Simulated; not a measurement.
LaGaO3:

```
CELL_PARAMETERS angstrom
3.91346 0.00000 0.00000
0.00000 3.91346 0.00000
0.00000 0.00000 3.91346
ATOMIC_POSITIONS crystal
La 0.50000 0.50000 0.50000
Ga 0.00000 0.00000 0.00000
O 0.50000 0.00000 0.00000
O 0.00000 0.00000 0.50000
O 0.00000 0.50000 0.00000
```

The cell comes from a database or a generator and needn't be the stable form of this composition.

* Program: an electronic-structure code
* Task: relaxation of cell and atoms
* Functional: PBEsol
* Potentials or basis: built-in PAW
* Cutoff: 420 eV (not typed: the program's choice for these potentials)
* k mesh: 7 × 7 × 7
* Occupations: fermi-dirac, width 0.05 eV
* Spin: no spin polarisation

At the start: volume 11.99 Å³/atom.

Task: How do energy, volume and symmetry change on relaxing?

Result: It ends after 6 steps and the volume is 11.54 Å³/atom (-3.7 %); space group Pm-3m (No. 221, to 0.05 Å).

Step by step:
```csv
step,energy change (eV),largest force (eV/Å),volume (Å³)
1,0.0000,0.0000,59.94
2,-0.0552,0.0000,57.92
3,-0.0560,0.0000,57.79
4,-0.0482,0.0000,57.79
5,-0.0485,0.0000,57.72
6,-0.0481,0.0000,57.72
```

Final structure:
```
La Ga O
1.0
     3.86471    0.00000    0.00000
     0.00000    3.86471    0.00000
     0.00000    0.00000    3.86471
La Ga O
1 1 3
Direct
  0.50000 0.50000 0.50000
  0.00000 0.00000 0.00000
  0.50000 0.00000 0.00000
  0.00000 0.00000 0.50000
  0.00000 0.50000 0.00000
```

Caveat: the plane-wave basis is chosen anew once the cell has moved, so the energies of steps on either side of that aren't comparable; the pressure holds a Pulay correction of +0.7 GPa for the finite cutoff; the PAW data sets come from PBE, with cores solved anew for the run's functional, which leaves a small shift of forces and pressure.

The PBEsol cell relaxation behind this (5 atoms in its input) needed 9.5 s on 2 threads of Arm Neoverse V1, with a peak memory of 0.37 GiB. Launch command: `dft run input.yaml --threads 2 --pin off --max-ram 5632MiB --backend cpu --events-out ev --progress --plain --runs-dir out`. The host was shared, and the program was a development build.
